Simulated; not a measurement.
# TlI (Pm-3m) in the unnamed code: settings compared

One crystal, TlI, is run at these levels: HSE06, PBE0; tasks: band structure, single point, equation of state.

Program: the unnamed code. These are calculated values, not measurements. Logs are shortened: lines on timing, memory, paths and dates and some standing lists are left out, and cuts for length are marked.

### 1 Starting point

It takes space group Pm-3m (No. 221, cubic). Conventional cell: a = 4.198 Å, b = 4.198 Å, c = 4.198 Å, α = 90.00°, β = 90.00°, γ = 90.00°. Tl (site symmetry m-3m) is surrounded by 8 I at 3.64 Å. Around I (site symmetry m-3m) lie 8 Tl at 3.64 Å.

### 2 Band structure, HSE06

input

```
crystal:
  lattice:
    - [4.198, 0.0, 0.0]
    - [0.0, 4.198, 0.0]
    - [0.0, 0.0, 4.198]
  atoms:
    - { symbol: Tl, position: [0.0, 0.0, 0.0] }
    - { symbol: I, position: [0.5, 0.5, 0.5] }
hamiltonian:
  xc: hse06
  pseudopotentials: { kind: paw }
kpoints:
  mp_grid: { grid: [4, 4, 4] }
  band_path:
    path:
      - [[0.0, 0.0, 0.0], [0.0, 0.5, 0.0], [0.5, 0.5, 0.0], [0.0, 0.0, 0.0], [0.5, 0.5, 0.5], [0.0, 0.5, 0.0]]
      - [[0.5, 0.5, 0.0], [0.5, 0.5, 0.5]]
    npoints: 4
scf:
  occupations: { method: fermi_dirac, width: 0.05 }
  n_extra_bands: 6
output:
  forces: true
  stress: true
  eigenvalues: true
  fatbands: false
```

Potentials or basis: unnamed-code PAW.

The program printed:

```text
Warning: output.stress: scf.convergence.dr2_threshold = 1e-7 eV (the SCF's general default) is looser than the 2e-10 eV advised for a printed stress (1e-10 eV for each atom of the cell: 2). What an SCF threshold leaves in a stress goes as its square root, and in the free energy as the threshold itself, and one threshold admits the most on a small cell: of the crystals measured, under no hybrid functional and no lock of the moments, on runs that ended without the residual-converged pass, on stresses that held no estimate of that error, the worst erred by over 100 MPa in a component at 1e-7 eV an atom and by under 5 at 1e-10. Set scf.convergence.dr2_threshold to 2e-10 eV or tighter. The threshold is an SCF's pass mark: one that does not reach it within its budget of iterations ends unconverged, or closes short of it on a stop that the run arms, and scf.convergence.dr2_threshold's page says what that costs each kind of run
Warning: output.stress: scf.exx.energy_threshold = 1e-6 eV is looser than the 2e-8 eV advised for a stress under a hybrid functional (1e-8 eV for each atom of the cell: 2). Every SCF of the exchange loop can meet its threshold on dr2 while the loop round them stops early: no threshold on dr2 bounds what that leaves in the stress. Set scf.exx.energy_threshold to 2e-8 eV or tighter. The threshold is the loop's pass mark: a loop that does not reach it within its budget of cycles ends unconverged, and scf.exx.energy_threshold's page has the law
scf.n_extra_bands = 6 over 15 filled bands (N_el = 30.0): the run solves 21 bands
GPUs: using 1 of 1 available (devices: 1).
Engine: dft, x86_64-unknown-linux-gnu
Pseudopotentials: kind: paw
Pseudopotential: Tl, paw, valence charge 13, recommended cutoff 420 eV (normal), Tl.paw
Pseudopotential: I, paw, valence charge 17, recommended cutoff 420 eV (normal), I.paw
Functional definition: HSE06
  parameter a = 0.25
  parameter omega = 0.11/bohr
  exchange = pbe_x - a*pbe_x_sr(omega) + a*exact_x_sr(omega)
  correlation = pbe_c
device memory: the entry about to start is reckoned to put 0.6 GiB on a device that reports 44.1 GiB free (of which the cap on the GPU budget leaves the run 18.0 GiB)
GPU FFT provider: cuFFT
GPU libraries: cuBLAS 13.8.2, cuFFT 12.4.0, cuSOLVER 12.3.4
Crystal: 2 atoms, lattice volume = 73.982 Å³
Basis set: ecut = 420 eV, 1419 PW (Γ), exchange–correlation on 60×60×60 points (8 copies of the dense FFT grid, shifted against one another)
Bands: 21, of which v1, the nominal top of the filled ones, is band 15 counted from 1 (14 counted from 0)
Symmetry: 48 space group operations
Space group: Pm-3m (ITA 221), of the structure as read, at distance tolerance 4.2e-5 Å
k-points: 10 of 64
Non-local potential: Tl, projectors of the file, l = 0: 2, l = 1: 2, l = 2: 2, l = 3: 1
Non-local potential: I, projectors of the file, l = 0: 2, l = 1: 2, l = 2: 2, l = 3: 2
PAW form: soft (Blöchl's): semilocal exchange-correlation on the pseudo side does not see the compensation charge
PAW frozen core: Tl, regenerated for the run's functional, and the local potential with it (the file was generated under x = pbe(κ = 0.804, μ = 0.2195149727645171), c = pbe(β = 0.06672455060314922))
PAW frozen core: I, regenerated for the run's functional, and the local potential with it (the file was generated under x = pbe(κ = 0.804, μ = 0.2195149727645171), c = pbe(β = 0.06672455060314922))
PAW one-centre angular grid: Tl, 590 points (default); XC on 64 Gauss nodes
PAW one-centre angular grid: I, 590 points (default); XC on 96 Gauss nodes
Initial density: superposition of atomic densities (neutral atoms: chi_scale 0, normalization atom), corrected by the library's trained network
Initial wavefunctions: pseudopotential atomic-orbital guess
GPU buffer pool allocated for 27000 grid points (all kernels)
GPU transforms: local potential and band sums: pruned to the plane-wave sphere, on 30×30×30
Functional: x = pbe(κ = 0.804, μ = 0.2195149727645171), c = pbe(β = 0.06672455060314922), warm-up for x = pbe(κ = 0.804, μ = 0.2195149727645171) + 0.25 (exact − pbe) at short range (hse, ω = 0.20786987370883472 Å⁻¹), c = pbe(β = 0.06672455060314922); HSE06 as pw.x's `hse` composes it (authors' and Libxc's form: `xc: wpbeh`)
SCF iter   1: F=—  HF=-18958.285849 eV  |F-HF|=—  |Δ(HF+E_count)|=         —  Δρ=7.09e-4  dr2=4.57e-4  ethr=1.77e-3  ⟨swp⟩=11.6  Hψ=931  notcnv=0
preconditioner: auto → none  [insulator: Δε(μ)=1.680 eV  Ē_g=13.778 eV  σ=0.050 eV  W_gap=1.00  n_scr=18 (ndim 8)  ℏωp=19.3 eV  f_vac=0.000  D(μ)=0.00/eV (n_scr^D=0)]
iter 2 solved again at ethr=1.23e-7 eV; its pass at ethr=1.52e-6 eV (dr2=3.70e-5 eV) is discarded
SCF iter   2: F=-18958.286367 eV  HF=-18958.286318 eV  |F-HF|=4.89e-5  |Δ(HF+E_count)|=   4.69e-4  Δρ=2.26e-4  dr2=3.69e-5  ethr=1.23e-7  ⟨swp⟩=2.1  Hψ=1064  notcnv=0
SCF 1 stopped early in 2 iterations: F = -18958.286367 eV  dr2 = 3.69e-5
device memory: the entry about to start is reckoned to put 1.2 GiB on a device that reports 44.0 GiB free (of which the cap on the GPU budget leaves the run 18.0 GiB)
GPU FFT provider: cuFFT
GPU libraries: cuBLAS 13.8.2, cuFFT 12.4.0, cuSOLVER 12.3.4
Initial density: handed on by an earlier stage of this run
Initial wavefunctions: those handed on with the density
GPU buffer pool allocated for 27000 grid points (all kernels)
GPU transforms: local potential and band sums: pruned to the plane-wave sphere, on 30×30×30
Functional: x = pbe(κ = 0.804, μ = 0.2195149727645171) + 0.25 (exact − pbe) at short range (hse, ω = 0.20786987370883472 Å⁻¹), c = pbe(β = 0.06672455060314922); HSE06 as pw.x's `hse` composes it (authors' and Libxc's form: `xc: wpbeh`)
Exchange kernel: α = 0.2500, screened, ω = 0.2079 Å⁻¹, Wigner–Seitz truncation, v(0) = 1038.6239 eV·Å³, q-mesh 4×4×4, nearest image of the exchange supercell L = 16.79 Å, pair-density grid 20×20×20, without the augmentation charges, whose exchange is taken in its separable form by FFT convolution over the k-point mesh (sized by the pseudopotential files, 30×30×30 at the most), smooth part of the exact exchange by density-matrix convolution in up to 2.29 GiB of GPU memory as planned if the GPU has room (build and FFT work areas not counted)
Frozen-core exchange: fock
SCF iter   1: F=—  HF=-18966.517400 eV  |F-HF|=—  |Δ(HF+E_count)|=         —  Δρ=4.02e-3  dr2=1.52e-2  ethr=1.23e-6  ⟨swp⟩=6.3  Hψ=990  notcnv=0
preconditioner: auto → none  [insulator: Δε(μ)=2.286 eV  Ē_g=15.550 eV  σ=0.050 eV  W_gap=1.00  n_scr=18 (ndim 8)  ℏωp=19.3 eV  f_vac=0.000  D(μ)=0.00/eV (n_scr^D=0)]
SCF iter   2: F=—  HF=-18966.512108 eV  |F-HF|=—  |Δ(HF+E_count)|=   5.29e-3  Δρ=1.11e-3  dr2=1.31e-3  ethr=1.23e-6  ⟨swp⟩=4.0  Hψ=640  notcnv=0
SCF iter   3: F=—  HF=-18966.516609 eV  |F-HF|=—  |Δ(HF+E_count)|=   4.50e-3  Δρ=6.82e-4  dr2=3.50e-4  ethr=1.23e-6  ⟨swp⟩=4.0  Hψ=533  notcnv=0
SCF iter   4: F=—  HF=-18966.516529 eV  |F-HF|=—  |Δ(HF+E_count)|=   8.03e-5  Δρ=1.68e-4  dr2=1.63e-5  ethr=1.10e-6  ⟨swp⟩=3.0  Hψ=412  notcnv=0
SCF iter   5: F=-18966.516559 eV  HF=-18966.516559 eV  |F-HF|=6.81e-7  |Δ(HF+E_count)|=   3.04e-5  Δρ=5.10e-5  dr2=1.71e-6  ethr=4.40e-8  ⟨swp⟩=4.0  Hψ=516  notcnv=0
SCF 2 stopped early in 5 iterations: F = -18966.516559 eV  dr2 = 1.71e-6
hybrid outer 1: dexx = +4.942e-3 eV, tail = 1.17e-5 eV
GPU FFT provider: cuFFT
GPU libraries: cuBLAS 13.8.2, cuFFT 12.4.0, cuSOLVER 12.3.4
GPU buffer pool allocated for 27000 grid points (all kernels)
GPU transforms: local potential and band sums: pruned to the plane-wave sphere, on 30×30×30
Exchange kernel: α = 0.2500, screened, ω = 0.2079 Å⁻¹, Wigner–Seitz truncation, v(0) = 1038.6239 eV·Å³, q-mesh 4×4×4, nearest image of the exchange supercell L = 16.79 Å, pair-density grid 20×20×20, without the augmentation charges, whose exchange is taken in its separable form by FFT convolution over the k-point mesh (sized by the pseudopotential files, 30×30×30 at the most), smooth part of the exact exchange by density-matrix convolution in up to 2.29 GiB of GPU memory as planned if the GPU has room (build and FFT work areas not counted)
Frozen-core exchange: fock
SCF iter   1: F=—  HF=-18966.516377 eV  |F-HF|=—  |Δ(HF+E_count)|=         —  Δρ=4.61e-5  dr2=1.46e-6  ethr=1.94e-7  ⟨swp⟩=4.5  Hψ=556  notcnv=0
preconditioner: auto → none  [insulator: Δε(μ)=2.251 eV  Ē_g=15.504 eV  σ=0.050 eV  W_gap=1.00  n_scr=18 (ndim 8)  ℏωp=19.3 eV  f_vac=0.000  D(μ)=0.00/eV (n_scr^D=0)]
SCF iter   2: F=—  HF=-18966.516377 eV  |F-HF|=—  |Δ(HF+E_count)|=   5.42e-7  Δρ=1.16e-5  dr2=5.72e-8  ethr=4.64e-9  ⟨swp⟩=3.8  Hψ=450  notcnv=0
SCF iter   3: F=—  HF=-18966.516377 eV  |F-HF|=—  |Δ(HF+E_count)|=   2.28e-7  Δρ=6.96e-6  dr2=1.93e-8  ethr=1.18e-10  ⟨swp⟩=4.5  Hψ=642  notcnv=0  defer=1
SCF iter   4: F=-18966.516377 eV  HF=-18966.516377 eV  |F-HF|=1.02e-10  |Δ(HF+E_count)|=   7.35e-9  Δρ=1.97e-6  dr2=1.18e-9  ethr=6.18e-11  ⟨swp⟩=3.0  Hψ=430  notcnv=0
SCF 3 converged in 4 iterations: F = -18966.516377 eV  dr2 = 1.18e-9
  Residual-converged pass: ⟨swp⟩=3.0  Hψ=445  notcnv=0  max |occ|·‖R‖ = 1.9e-6 eV (tolerance 2.4e-6 eV)  dr2=1.16e-9  dr2_onsite=1.85e-10  max |Δocc| = 1.4e-18
hybrid outer 2: dexx = +2.294e-7 eV, tail = 8.73e-9 eV, Δε = 3.54e-3 eV (about 1.11e-4 eV left of the loop's levels)
device memory: the entry about to start is reckoned to put 0.5 GiB on a device that reports 44.3 GiB free (of which the cap on the GPU budget leaves the run 18.0 GiB)
NSCF: frozen V_eff on 26 k-points, pencils in batches of 32, up to order 96
hybrid SCF converged: 2 outer / 9 inner (+2 warm-up), last move |dexx| = 2.29e-7 eV, tail = 8.73e-9 eV
Stability not checked: this state was not tested for a lower state beside it, because the functional holds exact exchange (a hybrid, or Hartree-Fock), whose exchange loop this test does not read (fock_operator; see scf.lower_state_search)
Free energy (F): -18966.516377 eV
Frozen-core exchange: fock
Harris-Foulkes:  -18966.516377 eV  (|F-HF|=1.02e-10)
Internal energy: -18966.516377 eV  (E = F + TS)
E sigma→0 (E₀):  -18966.516377 eV
Fermi energy:    6.864987 eV
--- Per-component energies (eV) ---
  E_band       = -448.698400
  E_kinetic    = 521.587745
  E_local      = -2882.218630  (includes V_loc(G=0)·N_el)
  E_nonlocal   = 225.871124
  E_hartree    = 1351.294146
  E_xc         = -287.325757
  E_vxc        = -216.694032  (∫ρ·V_xc dr)
  E_exx        = -78.037396  (= α·E_x^exact, valence–valence)
  E_paw        = -14981.230899  (= ΣΔE_a)
  E_vpaw       = -643.757850  (= ΣTr[D̂ρ^β])
  E_aug_tail   = 0.000032  (compensation charges beyond the density's cutoff)
  E_ewald      = -2836.603149
  E_core_change = 0.146408  (= ΣΔE_core)
  E_smearing   = -0.000000  (= −TS)
  E_closure    = -0.000001  (closes the sum)
  Σ components = -18966.516377   (vs F -18966.516377, Δ=-3.64e-12)
--- Forces (eV/Å), atoms counted from 1 ---
  atom   1  Tl    -0.00000000    -0.00000000     0.00000000
  atom   2  I      0.00000000     0.00000000    -0.00000000
  max |Σ_I F_I| component: 3.16e-29 eV/Å
--- Stress (GPa, compression-positive) ---
        1.092871       0.000000       0.000000
        0.000000       1.092871      -0.000000
        0.000000      -0.000000       1.092871
  P = ⅓ Tr σ = 1.0929 GPa (10.929 kbar)
--- Band table (eV; the first three rows and the last of 10) ---
  k-point 0: bands = ["-40.4088", "-40.4088", "-40.4088", "-40.4078", "-40.4078", "-7.1341", "-5.9551", "-5.9551", "-5.8554", "-5.8554", "-5.8554", "1.1478", "4.5831", "4.5831", "4.5831", "12.2785", "12.2785", "13.2340", "13.2340", "13.2340", "16.9194"]
  k-point 1: bands = ["-40.4088", "-40.4088", "-40.4088", "-40.4078", "-40.4076", "-6.9430", "-5.9522", "-5.9133", "-5.8751", "-5.8751", "-5.8538", "0.4145", "4.8786", "4.8786", "4.9512", "10.3109", "12.2280", "12.2280", "12.6540", "14.8896", "17.0770"]
  k-point 2: bands = ["-40.4088", "-40.4088", "-40.4088", "-40.4078", "-40.4073", "-6.7262", "-5.9492", "-5.8946", "-5.8946", "-5.8728", "-5.8522", "-0.2810", "5.2254", "5.2254", "5.7389", "8.3332", "11.2949", "11.2949", "13.2780", "15.5000", "18.8920"]
  k-point 9: bands = ["-40.4089", "-40.4089", "-40.4089", "-40.4070", "-40.4070", "-6.2182", "-5.9414", "-5.9414", "-5.9414", "-5.8116", "-5.8116", "2.2773", "3.6948", "3.6948", "3.6948", "7.9899", "7.9899", "7.9899", "19.6247", "19.6247", "19.6247"]
```

Run time: 25 s. Hardware: 1 × NVIDIA H100 80GB HBM3 with 2 threads of AMD EPYC 7R13 (Zen 3), shared host; peak memory 1.9 GiB.

Results:

| Item | Value |
| --- | --- |
| Free energy | -18966.5164 eV |
| Pressure | 1.1 GPa |
| Band gap on the k mesh | 2.25 eV, indirect (least direct gap 2.59 eV) |
| Band gap along the path | 2.25 eV, indirect (least direct gap 2.59 eV) |

Levels at the corners of the path, in eV from the valence-band top:
| point | band 12 | band 13 | band 14 | band 15 | band 16 | band 17 | band 18 | band 19 |
| --- | --- | --- | --- | --- | --- | --- | --- | --- |
| Γ | -4.59 | -1.16 | -1.16 | -1.16 | 6.54 | 6.54 | 7.50 | 7.50 |
| X | -6.02 | -0.51 | -0.51 | 0.00 | 2.59 | 5.56 | 5.56 | 7.54 |
| M | -4.30 | -3.12 | -3.12 | -0.34 | 5.63 | 5.63 | 7.04 | 7.74 |
| Γ | -4.59 | -1.16 | -1.16 | -1.16 | 6.54 | 6.54 | 7.50 | 7.50 |
| R | -3.46 | -2.04 | -2.04 | -2.04 | 2.25 | 2.25 | 2.25 | 13.89 |
| X | -6.02 | -0.51 | -0.51 | 0.00 | 2.59 | 5.56 | 5.56 | 7.54 |
| M | -4.30 | -3.12 | -3.12 | -0.34 | 5.63 | 5.63 | 7.04 | 7.74 |
| R | -3.46 | -2.04 | -2.04 | -2.04 | 2.25 | 2.25 | 2.25 | 13.89 |

Caveat: spin-orbit coupling is left out, which as a rule narrows the gap of such compounds by several tenths of an eV; the PAW data sets come from PBE, with cores solved anew for the run's functional, which leaves a small shift of forces and pressure; the thresholds are loose for stress.

### 3 Band structure, PBE0

Changes to input since step 2:

```diff
@@ -9,3 +9,3 @@
 hamiltonian:
-  xc: hse06
+  xc: pbe0
   pseudopotentials: { kind: paw }
```

Potentials or basis: unnamed-code PAW.

Wall time 34 s (1 × NVIDIA H100 80GB HBM3 with 2 threads of AMD EPYC 7R13 (Zen 3), shared host); peak memory 1.9 GiB.

Results (log left out):

```
Free energy             : -18962.6523 eV
Pressure                : 1.0 GPa
Band gap on the k mesh  : 2.88 eV, indirect (least direct gap 3.21 eV)
Band gap along the path : 2.88 eV, indirect (least direct gap 3.21 eV)
```

Levels at the corners of the path, in eV from the valence-band top:
| point | band 11 | band 12 | band 13 | band 14 | band 15 | band 16 | band 17 | band 18 | band 19 | band 20 |
| --- | --- | --- | --- | --- | --- | --- | --- | --- | --- | --- |
| Γ | -11.68 | -4.68 | -1.21 | -1.21 | -1.21 | 7.20 | 7.20 | 8.20 | 8.20 | 8.20 |
| X | -11.67 | -6.13 | -0.54 | -0.54 | 0.00 | 3.21 | 6.23 | 6.23 | 8.22 | 10.43 |
| M | -11.40 | -4.38 | -3.21 | -3.21 | -0.37 | 6.32 | 6.32 | 7.74 | 8.41 | 10.20 |
| Γ | -11.68 | -4.68 | -1.21 | -1.21 | -1.21 | 7.20 | 7.20 | 8.20 | 8.20 | 8.20 |
| R | -11.63 | -3.51 | -2.09 | -2.09 | -2.09 | 2.88 | 2.88 | 2.88 | 14.59 | 14.59 |
| X | -11.67 | -6.13 | -0.54 | -0.54 | 0.00 | 3.21 | 6.23 | 6.23 | 8.22 | 10.43 |
| M | -11.40 | -4.38 | -3.21 | -3.21 | -0.37 | 6.32 | 6.32 | 7.74 | 8.41 | 10.20 |
| R | -11.63 | -3.51 | -2.09 | -2.09 | -2.09 | 2.88 | 2.88 | 2.88 | 14.59 | 14.59 |

Caveat: spin-orbit coupling is left out, which as a rule narrows the gap of such compounds by several tenths of an eV; the PAW data sets come from PBE, with cores solved anew for the run's functional, which leaves a small shift of forces and pressure; the thresholds are loose for stress.

(Continued in part 2 of 2.)
